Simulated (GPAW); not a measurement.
## Mn2B: band structure with LDA

Crystal: Mn2B.

```xyz
6
Lattice="-2.5740 2.5740 2.1040 2.5740 -2.5740 2.1040 2.5740 2.5740 -2.1040" Properties=species:S:1:pos:R:3 pbc="T T T"
Mn    0.8391    1.7349    2.1040
Mn    1.7349   -0.8391    2.1040
Mn    1.7349    0.8391    0.0000
Mn    0.8391    3.4131    0.0000
B     0.0000    0.0000    3.1560
B     0.0000    0.0000    1.0520
```

```yaml
Program: GPAW 26.7.0
Task: band structure
Functional: LDA
Potentials_or_basis: the program's PAW data sets (release 1.2.1) made for this functional
Cutoff: 800 eV
Basis: pw
k_mesh: 6 × 6 × 6
Occupations: fermi-dirac, width 0.05 eV
Spin: collinear spin, ferromagnetic start
Starting_moments: "[4.0, 4.0, 4.0, 4.0, 0.0, 0.0] μB"
Maxiter: 150
Band_path: GXMGZPNZ1M,XP
Band_points: 60
```

The pressure is -31.7 GPa, the largest force is 0.259 eV/Å and the band gap along the path is none (metal or under the smearing width). The net moment is 0.00 μB per cell.

Forces in eV/Å, atoms in the order of the input:
```
Mn  -0.183  0.183  0.000
Mn   0.183  0.183  0.000
Mn   0.183 -0.183  0.000
Mn  -0.183 -0.183  0.000
B    0.000  0.000  0.000
B    0.000  0.000  0.000
```

Stress tensor (GPa, compression positive):
```
-32.25   0.00   0.00
  0.00 -32.25   0.00
  0.00   0.00 -30.59
```

Levels at the corners of the path, in eV from the Fermi level:
Spin up:
```
point  band 29  band 30  band 31  band 32  band 33  band 34  band 35  band 36  band 37  band 38
    Γ    -1.20    -0.96    -0.90    -0.56    -0.56     0.02     0.41     0.41     1.01     1.94
    X    -1.21    -1.14    -0.95    -0.49    -0.44    -0.13     0.55     0.78     1.11     1.16
    M    -1.71    -1.71    -1.11    -0.85    -0.41    -0.41     0.40     0.87     0.87     1.01
    Γ    -1.20    -0.96    -0.90    -0.56    -0.56     0.02     0.41     0.41     1.01     1.94
    Z    -1.67    -1.40    -0.97    -0.68    -0.68    -0.47     0.10     0.92     1.02     1.02
    P    -1.92    -1.92    -0.39    -0.39     0.02     0.02     0.53     0.53     0.81     0.81
    N    -1.72    -1.72    -0.55    -0.55     0.30     0.30     0.46     0.46     0.72     0.72
   Z1    -1.67    -1.40    -0.97    -0.68    -0.68    -0.47     0.10     0.92     1.02     1.02
    M    -1.71    -1.71    -1.11    -0.85    -0.41    -0.41     0.40     0.87     0.87     1.01
    X    -1.21    -1.14    -0.95    -0.49    -0.44    -0.13     0.55     0.78     1.11     1.16
    P    -1.92    -1.92    -0.39    -0.39     0.02     0.02     0.53     0.53     0.81     0.81
```
Spin down:
```
point  band 31  band 32  band 33  band 34  band 35  band 36
    Γ    -0.90    -0.56    -0.56     0.02     0.41     0.41
    X    -0.95    -0.49    -0.44    -0.13     0.55     0.78
    M    -1.11    -0.85    -0.41    -0.41     0.40     0.87
    Γ    -0.90    -0.56    -0.56     0.02     0.41     0.41
    Z    -0.97    -0.68    -0.68    -0.47     0.10     0.92
    P    -0.39    -0.39     0.02     0.02     0.53     0.53
    N    -0.55    -0.55     0.30     0.30     0.46     0.46
   Z1    -0.97    -0.68    -0.68    -0.47     0.10     0.92
    M    -1.11    -0.85    -0.41    -0.41     0.40     0.87
    X    -0.95    -0.49    -0.44    -0.13     0.55     0.78
    P    -0.39    -0.39     0.02     0.02     0.53     0.53
```

Wall time 11 min on 1 thread of Arm Neoverse V2 (shared host), peak memory 0.96 GiB.

Caveat: the starting moments collapsed, and a magnetic state may lie lower; the pressure on the cell as given is tens of GPa.
